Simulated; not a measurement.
Band table of NbH$_{2}$

```
Nb H
1.0
     0.00000    2.28150    2.28150
     2.28150    0.00000    2.28150
     2.28150    2.28150    0.00000
Nb H
1 2
Direct
  0.00000 0.00000 0.00000
  0.25000 0.25000 0.25000
  0.75000 0.75000 0.75000
```

Atom numbers follow the list: Nb1, H2, H3.

The cell is COD entry 9009022, as deposited and not checked against the literature; nothing was relaxed.

Spin polarisation is left out, and whether a magnetic state lies lower isn't shown here.

These are results of an electronic-structure code, DFT, PBE, all-electron LAPW, scalar-relativistic, not measurements.

Sampling and basis: a Γ-centred 15×15×15 k mesh, Fermi–Dirac smearing of 0.05 eV, basis error target 1 meV/atom, no spin polarisation.

Path points, in fractions of the reciprocal vectors: Γ (0.000, 0.000, 0.000), X (0.500, 0.000, 0.500), U (0.625, 0.250, 0.625), K (0.375, 0.375, 0.750), L (0.500, 0.500, 0.500), W (0.500, 0.250, 0.750). Levels in eV from the Fermi level; bands 14 to 19, counted from the lowest band of the run. The gap is zero.

```
# k(1/Å) point b14 b15 b16 b17 b18 b19
0.000 Γ -10.71 -1.36 -1.36 -1.36 -1.25 1.24
0.172 - -10.56 -2.73 -1.27 -1.27 0.27 1.06
0.344 - -10.14 -3.98 -1.00 -1.00 0.53 1.44
0.516 - -9.48 -5.06 -0.56 -0.56 -0.27 1.66
0.688 - -8.63 -5.95 -1.21 0.05 0.05 1.94
0.861 - -7.66 -6.65 -2.15 0.80 0.80 2.24
1.033 - -7.15 -6.64 -3.01 1.65 1.65 2.51
1.205 - -7.46 -5.69 -3.80 2.46 2.46 2.70
1.377 X -7.56 -5.09 -4.33 2.77 2.85 2.85
1.438 - -7.55 -5.10 -4.32 2.73 2.83 2.88
1.499 - -7.52 -5.15 -4.27 2.60 2.80 2.97
1.560 - -7.47 -5.22 -4.19 2.42 2.74 3.13
1.620 - -7.42 -5.32 -4.08 2.19 2.66 3.33
1.681 - -7.35 -5.42 -3.94 1.95 2.56 3.59
1.742 - -7.28 -5.54 -3.78 1.69 2.44 3.88
1.803 - -7.21 -5.67 -3.61 1.45 2.30 4.21
1.864 U -7.15 -5.78 -3.42 1.21 2.15 4.37
1.969 - -7.09 -5.88 -3.29 0.99 2.13 4.29
2.075 - -6.99 -6.04 -3.14 0.69 2.19 4.32
2.180 - -6.86 -6.20 -3.01 0.44 2.25 4.39
2.285 - -6.79 -6.28 -2.95 0.34 2.27 4.43
2.391 - -6.86 -6.20 -3.01 0.44 2.25 4.39
2.496 - -6.99 -6.04 -3.14 0.69 2.19 4.32
2.602 - -7.09 -5.88 -3.29 0.99 2.13 4.29
2.707 K -7.15 -5.78 -3.42 1.21 2.15 4.37
2.890 - -7.08 -6.08 -2.83 0.61 1.61 3.91
3.072 - -7.31 -6.20 -2.29 0.22 0.99 3.76
3.255 - -7.87 -6.09 -1.76 0.08 0.37 3.17
3.437 - -8.63 -5.70 -1.28 -0.20 0.16 2.28
3.620 - -9.42 -5.01 -1.00 -0.68 0.42 1.57
3.802 - -10.09 -4.04 -1.06 -1.05 0.78 1.28
3.985 - -10.55 -2.79 -1.28 -1.26 0.37 1.11
4.168 Γ -10.71 -1.36 -1.36 -1.36 -1.25 1.24
4.317 - -10.60 -2.53 -1.30 -1.30 0.06 1.20
4.466 - -10.29 -3.59 -1.16 -1.16 1.09 1.09
4.615 - -9.83 -4.45 -1.00 -1.00 1.05 1.05
4.764 - -9.30 -5.06 -0.92 -0.92 1.19 1.19
4.913 - -8.82 -5.36 -0.98 -0.98 1.56 1.56
5.062 - -8.54 -5.33 -1.09 -1.09 2.04 2.04
5.211 - -8.43 -5.12 -1.18 -1.18 2.45 2.45
5.360 L -8.41 -5.00 -1.21 -1.21 2.61 2.61
5.482 - -8.35 -5.07 -1.32 -1.14 2.58 2.67
5.603 - -8.16 -5.26 -1.61 -0.94 2.50 2.85
5.725 - -7.87 -5.52 -1.98 -0.63 2.37 3.18
5.847 - -7.51 -5.81 -2.37 -0.23 2.20 3.59
5.969 - -7.13 -6.07 -2.70 0.14 2.12 4.02
6.090 - -6.79 -6.28 -2.95 0.34 2.27 4.43
6.212 - -6.55 -6.42 -3.11 0.34 2.64 4.72
6.334 W -6.47 -6.47 -3.17 0.32 2.85 4.83
6.420 - -6.69 -6.23 -3.23 0.43 2.85 4.45
6.506 - -6.91 -5.99 -3.40 0.72 2.85 4.08
6.592 - -7.09 -5.75 -3.63 1.14 2.85 3.75
6.678 - -7.26 -5.54 -3.85 1.60 2.85 3.45
6.764 - -7.39 -5.35 -4.05 2.05 2.85 3.20
6.850 - -7.48 -5.21 -4.20 2.43 2.85 3.01
6.936 - -7.54 -5.12 -4.30 2.68 2.85 2.89
7.022 X -7.56 -5.09 -4.33 2.77 2.85 2.85
```

The run behind this (3 atoms in its input) took 13 s (wall time) on one thread (processor not recorded). The program was a development build.
